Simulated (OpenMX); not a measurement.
Crystal: Te2Au.

```
Au Te
1.0
     3.59735   -2.20730    0.00000
     3.59735    2.20730    0.00000
    -0.00336    0.00000    5.07030
Au Te
1 2
Direct
  0.00000 0.00000 0.00000
  0.31065 0.31065 0.71167
  0.68935 0.68935 0.28833
```

- Program: OpenMX 3.8.5
- Task: single point
- Functional: PBE
- Potentials or basis: OpenMX 2013 PBE set, Au7.0-s3p2d2f1, Te7.0-s3p2d2f1, grid cutoff 500 Ry
- k mesh: 7 × 7 × 5
- Occupations: fermi-dirac, width 0.05 eV
- Spin: no spin polarisation

On this cell: pressure 3.5 GPa; largest force 0.621 eV/Å; band gap on the k mesh none (metal or under the smearing width).

The same run follows on a disturbed copy (atoms moved at random, drawn with an rms of 0.05 Å):

```
CELL_PARAMETERS angstrom
3.59735 -2.20730 0.00000
3.59735 2.20730 0.00000
-0.00336 0.00000 5.07030
ATOMIC_POSITIONS crystal
Au 0.00752 0.00842 0.00588
Te 0.30793 0.31221 0.71215
Te 0.68630 0.69557 0.28575
```

Problem. What does the disturbed cell give?

Solution. The energy (extrapolated to zero smearing) moves by +8.7 meV/atom; pressure 3.9 GPa; largest force 0.907 eV/Å; band gap on the k mesh none (metal or under the smearing width).

Forces on the atoms (eV/Å):
```
Au  -0.459  0.055  0.036
Te   0.793  0.012 -0.439
Te  -0.342 -0.053  0.389
```

Caveats: the basis of atomic orbitals isn't converged, which shifts pressures, moduli and gaps.

Of two timed runs behind this (PBE single point; inputs of 3 atoms), the shorter took 6.1 min of wall time and the longer 7.1 min, on one thread of Intel Xeon at 2.7 GHz. Launch command: `openmx Te2Au.dat -nt 1 > Te2Au.std`. The hosts were shared, so the times are rough.
